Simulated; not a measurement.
# BaHg: a shear that moves c along a

The task here is to estimate one member of a computed series from the others.

Program: an electronic-structure code. Level of theory: DFT r2SCAN, scalar-relativistic, plane waves, PAW. These are calculated values, not measurements.

## Starting point

The structure is cubic, space group Pm-3m (No. 221). Conventional cell: a = 4.179 Å, b = 4.179 Å, c = 4.179 Å, α = 90.00°, β = 90.00°, γ = 90.00°. Ba (site symmetry m-3m) is surrounded by 8 Hg at 3.62 Å. Around Hg (site symmetry m-3m) lie 8 Ba at 3.62 Å.

As a file:

```cif
data_structure
_symmetry_space_group_name_H-M 'Pm-3m'
_symmetry_Int_Tables_number 221
_cell_length_a 4.1788
_cell_length_b 4.1788
_cell_length_c 4.1788
_cell_angle_alpha 90.000
_cell_angle_beta 90.000
_cell_angle_gamma 90.000
_cell_volume 72.97
loop_
_atom_site_label
_atom_site_type_symbol
_atom_site_symmetry_multiplicity
_atom_site_Wyckoff_symbol
_atom_site_fract_x
_atom_site_fract_y
_atom_site_fract_z
_atom_site_occupancy
Ba1 Ba 1 a 0.00000 0.00000 0.00000 1
Hg1 Hg 1 b 0.50000 0.50000 0.50000 1
```

Source of the structure: the Materials Project (structure only).

Set-up of the first run:

(A quick probe on a coarse mesh, which set the mesh and smearing, is not shown.)

input.yaml

```yaml
crystal:
  lattice:
    - [4.17876004, 0.0, 0.0]
    - [0.0, 4.17876004, 0.0]
    - [0.0, 0.0, 4.17876004]
  atoms:
    - { symbol: Ba, position: [0.0, 0.0, 0.0] }
    - { symbol: Hg, position: [0.5, 0.5, 0.5] }
basis:
  ecutwfc: 500
kpoints:
  mp_grid: { grid: [10, 10, 10] }
hamiltonian:
  xc: r2scan
scf:
  occupations: { method: gaussian, width: 0.1 }
output:
  forces: true
  stress: true
  eigenvalues: true
relax:
  adjacent_minimum: "off"
  f_tol: 0.005
  max_steps: 80
  cell: { stress_tol: 0.05 }
```

Steps of the session up to this table: The relaxation; The unstrained reference; At +2.0 %; At +4.0 %; Strain +6.0 %; The cell strained by +8.0 %; Strain +12.0 %.

One of the session's tables, all rows but one given; the rest of the session is left out.

Lengths are those of the vectors of the cell that was run; stresses in GPa:

| strain (%) | ΔE (meV/atom) | c (Å) |
| --- | --- | --- |
| +0.0 | 0.0 | 4.165 |
| +2.0 | 0.8 | 4.166 |
| +4.0 | 3.0 | 4.168 |
| +6.0 | ? | ? |
| +8.0 | 11.6 | 4.178 |
| +12.0 | 25.7 | 4.195 |

**Question.** Estimate the row for strain (%) = +6.0.

Worked estimate for «ΔE (meV/atom)». A straight line through the neighbours (4.0, 3.0) and (8.0, 11.6) gives 3.0 + (11.6 − 3.0) × (6.0 − 4.0) / (8.0 − 4.0) = 7.3; a parabola fitted to 4 rows on both sides gives 6.6.

The run gave: ΔE (meV/atom): 6.6; c (Å): 4.173. In «ΔE (meV/atom)» the line misses by +0.7 and the parabola by 0.0.

ΔE is over the unstrained cell. Stress in GPa, positive in compression, on the Cartesian axes of the input. 

Wall-clock times with 2 atoms in the input: r2SCAN cell relaxation, 43 s; r2SCAN single point (7 runs), 3.1 to 74 s each. They ran on one thread (processor not recorded). The times give a sense of scale, and aren't a controlled comparison. The program was a development build.
